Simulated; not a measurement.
The system is MnS.

```
Mn S
1.0
     0.00000    2.47346    2.47346
     2.47346    0.00000    2.47346
     2.47346    2.47346    0.00000
Mn S
1 1
Direct
  0.00000 0.00000 0.00000
  0.75000 0.75000 0.75000
```

The cell is a database's computed one.

Base run:

- Program: an electronic-structure code
- Functional: r2SCAN
- Potentials or basis: built-in PAW
- Cutoff: 500 eV (not typed: the program's choice for these potentials)
- k mesh: 9 × 9 × 9
- Occupations: fermi-dirac, width 0.05 eV
- Spin: collinear spin, ferromagnetic start
- Starting moments: [4.0, 0.0] μB
- Hubbard terms: Mn d U = 5 eV

Its results: band gap on the k mesh none (metal or under the smearing width); pressure 68.2 GPa; net moment 4.92 μB per cell; site moments Mn +4.01; S +0.10 μB.

**Question.** The run is repeated on the same cell with these changes: hubbard terms from Mn d U = 5 eV to Mn d U = 8 eV. What comes out?

**Answer.** Band gap on the k mesh 0.40 eV, indirect (least direct gap 2.53 eV); pressure 75.3 GPa; net moment 5.00 μB per cell; site moments Mn +4.11; S +0.07 μB.

Caveats: the magnetic or orbital state may not be the lowest; the pressure on the cell as given is tens of GPa; a cell with one magnetic atom can't hold antiferromagnetic order, which such compounds often take; the PAW data sets come from PBE, with cores solved anew for the run's functional, which leaves a small shift of forces and pressure; the k mesh misses the band edges, so the gap on the mesh is wider than the one along the path (some runs).

Time and hardware: of two timed runs behind this (r2SCAN+U band structure; inputs of 2 atoms), the shorter took 5.8 s of wall time and the longer 6 s, on 2 threads of AMD EPYC 9R45 (Zen 5). Launch command: `dft run input.yaml --threads 2 --pin off --max-ram 5632MiB --backend cpu --events-out ev --progress --plain --runs-dir out`. The hosts were shared with other jobs. The program was a development build.
